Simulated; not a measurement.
Ag in its lowest state found on the top face of a (001) slab of Ti (P6_3/mmc (No. 194)), 3 planes, outer planes Ti (top) and Ti (bottom); 1 a cell of 29.86 Å², its atoms last:

```yaml
crystal:
  lattice:
    - [5.87159, 0.00000, 0.00000]
    - [-2.93580, 5.08495, 0.00000]
    - [0.00000, 0.00000, 23.63619]
  atoms:
    - { symbol: Ti, position: [0.16667, 0.33333, 0.35962] }
    - { symbol: Ti, position: [0.16667, 0.83333, 0.35962] }
    - { symbol: Ti, position: [0.66667, 0.33333, 0.35962] }
    - { symbol: Ti, position: [0.66667, 0.83333, 0.35962] }
    - { symbol: Ti, position: [0.33073, 0.16927, 0.45289] }
    - { symbol: Ti, position: [0.33073, 0.66146, 0.45289] }
    - { symbol: Ti, position: [0.83854, 0.16927, 0.45289] }
    - { symbol: Ti, position: [0.83333, 0.66667, 0.45114] }
    - { symbol: Ti, position: [0.16667, 0.33333, 0.55107] }
    - { symbol: Ti, position: [0.16740, 0.83370, 0.54620] }
    - { symbol: Ti, position: [0.66630, 0.33260, 0.54620] }
    - { symbol: Ti, position: [0.66630, 0.83370, 0.54620] }
    - { symbol: Ag, position: [0.83333, 0.66667, 0.63638] }
```

These are results of an electronic-structure code, DFT r2SCAN, scalar-relativistic, plane waves, PAW, not measurements. Plane waves to 500 eV, a k mesh through Γ of 6×6×1 on the computed 13-atom cell and Gaussian smearing (0.10 eV); no spin polarisation. The cell repeats along c with a dipole correction in the vacuum.

The clean top face has a work function of 4.52 eV. Adsorption changes the slab's dipole along +c by Δp = +0.1346 e·Å a cell (+0.65 D an adsorbate).

Q: What change of work function does the Helmholtz equation give?

A: A sheet of dipoles makes a step in an electron's potential energy of −e·Δp/(ε0·A), and e/ε0 = 180.95 eV·Å for Δp in e·Å: −180.95 × (0.1346)/29.86 = -0.82 eV. This is the change of φ(top) − φ(bottom). If the bottom face is unmoved, φ(top) becomes 3.70 eV.

Q: How does that compare with the calculation?

A: φ(top) changes by -0.63 eV and φ(bottom) by +0.18 eV, so their difference changes by -0.81 eV. The slab is thin enough for the adsorbate to shift the Fermi level against the bottom face too.

Q: What does the sign say about the electrons?

A: The change of dipole points out of the surface, so the work function falls. Electrons move towards the slab, or their spill-out is pushed back. Δp also holds the adsorbate's own dipole and the moves of the surface atoms, so it isn't a charge transfer alone.

Cost: 3 runs of about 21 core-minutes in all, on Intel Xeon 6975P-C (Granite Rapids) (shared hosts).